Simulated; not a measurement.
# TaO2 (P4_2/mnm): further runs, part 2 of 2

## Step 6: Band structure, PBEsol+U

The input, input.yaml:

```yaml
crystal:
  lattice:
    - [5.007146, 0.0, 0.0]
    - [0.0, 5.007146, 0.0]
    - [0.0, 0.0, 2.876101]
  atoms:
    - { symbol: Ta, position: [0.5, 0.5, 0.0] }
    - { symbol: Ta, position: [0.0, 0.0, 0.5] }
    - { symbol: O, position: [0.785276, 0.785276, 0.0] }
    - { symbol: O, position: [0.214724, 0.214724, 0.0] }
    - { symbol: O, position: [0.285276, 0.714724, 0.5] }
    - { symbol: O, position: [0.714724, 0.285276, 0.5] }
hamiltonian:
  xc: pbesol
  pseudopotentials: { kind: paw }
  hubbard: { sites: [{ species: Ta, l: d, u_eff: 4.0 }] }
kpoints:
  mp_grid: { grid: [6, 6, 9] }
  band_path:
    path:
      - [[0.0, 0.0, 0.0], [0.0, 0.5, 0.0], [0.5, 0.5, 0.0], [0.0, 0.0, 0.0], [0.0, 0.0, 0.5], [0.0, 0.5, 0.5], [0.5, 0.5, 0.5], [0.0, 0.0, 0.5]]
      - [[0.0, 0.5, 0.0], [0.0, 0.5, 0.5]]
      - [[0.5, 0.5, 0.0], [0.5, 0.5, 0.5]]
    npoints: 14
scf:
  occupations: { method: fermi_dirac, width: 0.05 }
  n_extra_bands: 15
output:
  forces: true
  stress: true
  eigenvalues: true
  fatbands: true
```

Potentials or basis: built-in PAW.

Run with:

```console
> dft run input.yaml --threads 2 --pin off --max-ram 5632MiB --backend cpu --events-out ev --progress --plain --runs-dir out
```

Standard output:

```text
Warning: RAYON_NUM_THREADS=2 ignored (pool sized by the plan → 2); use --threads N
Ta: projections on atomic orbitals take those of the free atom [Kr 4d10 4f14] 5s2 5p6 5d3 6s2, of charge +0.00 (hamiltonian.pseudopotentials.projection_atoms); the dataset's partial waves leave at most 6.0e-5 of an orbital's norm unspanned inside its sphere
O: projections on atomic orbitals take those of the free atom [He] 2s2 2p4, of charge +0.00 (hamiltonian.pseudopotentials.projection_atoms); the dataset's partial waves leave at most 1.9e-8 of an orbital's norm unspanned inside its sphere
scf.n_extra_bands = 15 over 25 filled bands (N_el = 50.0): the run solves 40 bands
Engine: dft, aarch64-unknown-linux-gnu
Pseudopotentials: kind: paw
Pseudopotential: Ta, paw, valence charge 13, recommended cutoff 420 eV (normal), Ta.paw
Pseudopotential: O, paw, valence charge 6, recommended cutoff 420 eV (normal), O.paw
Functional definition: PBEsol
  exchange = pbesol_x
  correlation = pbesol_c
Crystal: 6 atoms, lattice volume = 72.108 Å³
Basis set: ecut = 420 eV, 1413 PW (Γ), exchange–correlation on 72×72×40 points (8 copies of the dense FFT grid, shifted against one another)
Bands: 40, of which v1, the nominal top of the filled ones, is band 25 counted from 1 (24 counted from 0)
Symmetry: 16 space group operations
Space group: P42/mnm (ITA 136), of the structure as read, at distance tolerance 4.2e-5 Å
k-points: 50 of 324
Non-local potential: Ta, projectors of the file, l = 0: 3, l = 1: 2, l = 2: 2, l = 3: 1
Non-local potential: O, projectors of the file, l = 0: 2, l = 1: 2, l = 2: 1
PAW form: soft (Blöchl's): semilocal exchange-correlation on the pseudo side does not see the compensation charge
PAW frozen core: Ta, regenerated for the run's functional, and the local potential with it (the file was generated under x = pbe(κ = 0.804, μ = 0.2195149727645171), c = pbe(β = 0.06672455060314922))
PAW frozen core: O, regenerated for the run's functional, and the local potential with it (the file was generated under x = pbe(κ = 0.804, μ = 0.2195149727645171), c = pbe(β = 0.06672455060314922))
PAW one-centre angular grid: Ta, 590 points (default); XC on 64 Gauss nodes
PAW one-centre angular grid: O, 110 points (default); XC on 64 Gauss nodes
Initial density: superposition of atomic densities (chi_scale 0.1, normalization cell, long waves of neutral atoms under a Hubbard term (reshape's long-wave potential 0.00 eV rms, cloud 2.36 Å wide))
Initial wavefunctions: pseudopotential atomic-orbital guess
Functional: x = pbesol(κ = 0.804, μ = 0.12345679012345678), c = pbesol(β = 0.046)
SCF iter   1: F=—  HF=-21853.653125 eV  |F-HF|=—  |Δ(HF+E_count)|=         —  Δρ=5.63e-2  dr2=1.70e0  ethr=3.10e-3  ⟨swp⟩=5.9  Hψ=8431  notcnv=0  defer=150
preconditioner: auto → Kerker (q_TF=auto, 2.567 Å⁻¹)  [metal: Δε(μ)=0.008 eV  Ē_g=14.987 eV  σ=0.050 eV  W_gap=0.04  n_scr=22 (ndim 8)  ℏωp=25.5 eV  f_vac=0.000  D(μ)=2.72/eV (n_scr^D=22)]
SCF iter   2: F=—  HF=-21853.746334 eV  |F-HF|=—  |Δ(HF+E_count)|=   9.32e-2  Δρ=3.73e-2  dr2=7.64e-1  ethr=3.10e-3  ⟨swp⟩=1.5  Hψ=2485  notcnv=0  defer=328
SCF iter   3: F=—  HF=-21853.844803 eV  |F-HF|=—  |Δ(HF+E_count)|=   9.85e-2  Δρ=1.62e-2  dr2=1.85e-1  ethr=1.53e-3  ⟨swp⟩=2.7  Hψ=2926  notcnv=0  defer=381
SCF iter   4: F=—  HF=-21853.810340 eV  |F-HF|=—  |Δ(HF+E_count)|=   3.45e-2  Δρ=4.46e-3  dr2=1.55e-2  ethr=3.70e-4  ⟨swp⟩=2.4  Hψ=3139  notcnv=0  defer=389
SCF iter   5: F=—  HF=-21853.816087 eV  |F-HF|=—  |Δ(HF+E_count)|=   5.75e-3  Δρ=1.70e-3  dr2=4.41e-3  ethr=3.09e-5  ⟨swp⟩=1.1  Hψ=1703  notcnv=0  defer=389
SCF iter   6: F=—  HF=-21853.816956 eV  |F-HF|=—  |Δ(HF+E_count)|=   8.70e-4  Δρ=6.00e-4  dr2=3.23e-4  ethr=8.82e-6  ⟨swp⟩=2.1  Hψ=2216  notcnv=0  defer=389
SCF iter   7: F=—  HF=-21853.817180 eV  |F-HF|=—  |Δ(HF+E_count)|=   2.23e-4  Δρ=1.27e-4  dr2=1.11e-5  ethr=6.45e-7  ⟨swp⟩=2.0  Hψ=2354  notcnv=0  defer=389
SCF iter   8: F=—  HF=-21853.817186 eV  |F-HF|=—  |Δ(HF+E_count)|=   6.75e-6  Δρ=2.50e-5  dr2=3.05e-7  ethr=2.22e-8  ⟨swp⟩=2.0  Hψ=2397  notcnv=0  defer=389
SCF iter   9: F=-21853.817187 eV  HF=-21853.817187 eV  |F-HF|=6.34e-9  |Δ(HF+E_count)|=   3.39e-7  Δρ=5.19e-6  dr2=1.50e-8  ethr=2.00e-10  ⟨swp⟩=10.1  Hψ=9358  notcnv=0
SCF 1 converged in 9 iterations: F = -21853.817187 eV  dr2 = 1.50e-8
NSCF: frozen V_eff on 129 k-points
SCF converged after 9 iterations
Free energy (F): -21853.817187 eV
Harris-Foulkes:  -21853.817187 eV  (|F-HF|=6.34e-9)
Internal energy: -21853.803436 eV  (E = F + TS)
E sigma→0 (E₀):  -21853.810311 eV
Entropy (-TS):   -0.013751 eV (-2.292 meV/atom)
Fermi energy:    13.463743 eV
--- Per-component energies (eV) ---
  E_band       = -355.155546
  E_kinetic    = 1428.229713
  E_local      = -2877.091023  (includes V_loc(G=0)·N_el)
  E_nonlocal   = 225.557046
  E_hartree    = 1008.321180
  E_xc         = -723.075988
  E_vxc        = -778.559781  (∫ρ·V_xc dr)
  E_hubbard    = 7.682019  (on-site DFT+U / exact-exchange correction)
  E_vhub       = 3.149174  (the Hubbard potential's part of the band-sum identity)
  E_paw        = -17154.612696  (= ΣΔE_a)
  E_vpaw       = -373.095529  (= ΣTr[D̂ρ^β])
  E_aug_tail   = 0.010407  (compensation charges beyond the density's cutoff)
  E_ewald      = -3769.392539
  E_core_change = 0.568445  (= ΣΔE_core)
  E_smearing   = -0.013751  (= −TS)
  E_closure    = -0.000000  (closes the sum)
  Σ components = -21853.817187   (vs F -21853.817187, Δ=0.00e0)
--- Forces (eV/Å), atoms counted from 1 ---
  atom   1  Ta     0.00000000     0.00000000     0.00000000
  atom   2  Ta     0.00000000    -0.00000000     0.00000000
  atom   3  O     -0.10269012    -0.10269012     0.00000000
  atom   4  O      0.10269012     0.10269012     0.00000000
  atom   5  O     -0.10269012     0.10269012     0.00000000
  atom   6  O      0.10269012    -0.10269012     0.00000000
  max |Σ_I F_I| component: 1.39e-17 eV/Å
--- Stress (GPa, compression-positive) ---
       -4.198475       0.000000       0.000000
        0.000000      -4.198475       0.000000
        0.000000       0.000000      -3.255754
  P = ⅓ Tr σ = -3.8842 GPa (-38.842 kbar)
--- Band table (eV; the first three rows and the last of 50) ---
  k-point 0: bands = ["-56.8515", "-56.8471", "-23.7197", "-23.7197", "-23.2334", "-23.2334", "-22.8691", "-22.8431", "-7.6405", "-6.5628", "-5.7877", "-5.7877", "3.8532", "4.6525", "5.6977", "7.5962", "7.5962", "7.7464", "7.7464", "9.0335", "9.4978", "9.4978", "9.7762", "10.3302", "11.1231", "11.4943", "14.5753", "15.8086", "15.8086", "15.9533", "17.3602", "17.7846", "19.7453", "19.7453", "20.5167", "20.5167", "21.5619", "23.9799", "24.0770", "24.1192"]
  k-point 1: bands = ["-56.8455", "-56.8414", "-23.7073", "-23.7073", "-23.2144", "-23.2144", "-22.9750", "-22.9519", "-7.4972", "-6.4761", "-5.8229", "-5.8229", "4.1439", "4.8637", "5.8435", "6.9715", "6.9715", "8.3007", "8.3007", "8.4080", "9.1348", "9.3540", "9.3540", "10.2688", "11.6655", "11.9564", "14.5575", "15.5341", "15.5341", "16.5322", "17.6435", "17.6563", "19.6178", "19.6178", "21.3734", "21.3734", "21.5192", "24.0426", "24.1162", "24.2098"]
  k-point 2: bands = ["-56.8305", "-56.8272", "-23.6777", "-23.6777", "-23.2353", "-23.2188", "-23.1665", "-23.1665", "-7.1222", "-6.2695", "-5.9276", "-5.9276", "4.8818", "5.3627", "6.2692", "6.4662", "6.4662", "7.2738", "7.9404", "8.5683", "8.5683", "8.9702", "8.9702", "10.0217", "12.8487", "13.1186", "14.5772", "15.1881", "15.1881", "17.2365", "17.7908", "18.2606", "19.5531", "19.5531", "21.3552", "23.1409", "23.1409", "24.0009", "24.2288", "24.5368"]
  k-point 49: bands = ["-56.8016", "-56.8016", "-23.6922", "-23.6922", "-23.6271", "-23.6271", "-23.0771", "-23.0771", "-6.2045", "-6.2045", "-6.0697", "-6.0697", "5.5528", "5.5528", "6.0347", "6.0347", "6.6783", "6.6783", "7.0054", "7.0054", "8.9271", "8.9271", "9.6029", "9.6029", "14.4904", "14.4904", "15.2176", "15.2176", "16.6050", "16.6050", "19.5742", "19.5742", "19.8198", "19.8198", "21.3587", "21.3587", "21.4732", "21.4732", "24.5955", "24.5955"]
Occupation matrices written to <dir>
```

Wall time 14 s (2 threads of Arm Neoverse V1, shared host); peak memory 0.55 GiB.

What came out:

| Property | Result |
| --- | --- |
| Free energy | -21853.8172 eV |
| Pressure | -3.9 GPa |
| Largest force | 0.145 eV/Å |
| Band gap on the k mesh | none (metal or under the smearing width) |

Forces in eV/Å, atoms in the order of the input:
```
Ta   0.000  0.000  0.000
Ta   0.000  0.000  0.000
O   -0.103 -0.103  0.000
O    0.103  0.103  0.000
O   -0.103  0.103  0.000
O    0.103 -0.103  0.000
```

Levels at the corners of the path, in eV from the Fermi level:
| point | band 22 | band 23 | band 24 | band 25 | band 26 | band 27 | band 28 | band 29 |
| --- | --- | --- | --- | --- | --- | --- | --- | --- |
| Γ | -3.97 | -3.69 | -3.13 | -2.34 | -1.97 | 1.11 | 2.34 | 2.34 |
| X | -4.34 | -3.88 | -3.88 | -1.37 | -1.37 | 2.51 | 2.51 | 3.09 |
| M | -4.77 | -4.03 | -4.03 | -2.17 | -2.17 | 2.40 | 2.40 | 3.07 |
| Γ | -3.97 | -3.69 | -3.13 | -2.34 | -1.97 | 1.11 | 2.34 | 2.34 |
| Z | -5.23 | -4.41 | -4.41 | 1.52 | 1.52 | 2.11 | 2.11 | 3.51 |
| R | -5.04 | -4.24 | -4.24 | 0.09 | 0.09 | 2.57 | 2.57 | 3.59 |
| A | -4.50 | -3.84 | -3.84 | 1.01 | 1.01 | 1.71 | 1.71 | 3.50 |
| Z | -5.23 | -4.41 | -4.41 | 1.52 | 1.52 | 2.11 | 2.11 | 3.51 |
| X | -4.34 | -3.88 | -3.88 | -1.37 | -1.37 | 2.51 | 2.51 | 3.09 |
| R | -5.04 | -4.24 | -4.24 | 0.09 | 0.09 | 2.57 | 2.57 | 3.59 |
| M | -4.77 | -4.03 | -4.03 | -2.17 | -2.17 | 2.40 | 2.40 | 3.07 |
| A | -4.50 | -3.84 | -3.84 | 1.01 | 1.01 | 1.71 | 1.71 | 3.50 |

Eigenvalues of the final occupation matrices:
```
  site  spin  trace               eigenvalues
site 1     1   1.53  0.18 0.18 0.28 0.32 0.57
site 2     1   1.53  0.18 0.18 0.28 0.32 0.57
```

Caveat: the pressure holds a Pulay correction of +0.7 GPa for the finite cutoff; spin-orbit coupling is left out, which moves the levels of the heavy elements; U without spin polarisation on a metal has little footing; the PAW data sets come from PBE, with cores solved anew for the run's functional, which leaves a small shift of forces and pressure.

## Step 7: Overview

```csv
level,U,hubbard projectors,double counting,gap on the mesh (eV),pressure (GPa),largest force (eV/Å)
PBEsol,-,-,-,none,-8.4,0.34
PBEsol+U,Ta d U = 1 eV,ortho-atomic (the default),fll (the default),none,-7.6,0.24
PBEsol+U,Ta d U = 2 eV,ortho-atomic (the default),fll (the default),none,-6.6,0.10
PBEsol+U,Ta d U = 3 eV,ortho-atomic (the default),fll (the default),none,-5.2,0.07
PBEsol+U,Ta d U = 4 eV,ortho-atomic (the default),fll (the default),none,-3.9,0.15
```

Alike in all rows: task band structure; potentials or basis built-in PAW; no spin polarisation; cell as given; k mesh 6 × 6 × 9; cutoff (eV) 420; smearing fermi-dirac 0.05 eV.

Every run on the cell as given and a fine mesh finds a metal. The pressure there spans -8.4 GPa (PBEsol) to -3.9 GPa (PBEsol+U); a positive pressure means that this level wants a larger cell, a negative one a smaller.

Caveats: spin-orbit coupling is left out, which moves the levels of the heavy elements; the PAW data sets come from PBE, with cores solved anew for the run's functional, which leaves a small shift of forces and pressure; U without spin polarisation on a metal has little footing (some runs).

Absolute energies hang on the potentials; compare differences alone.
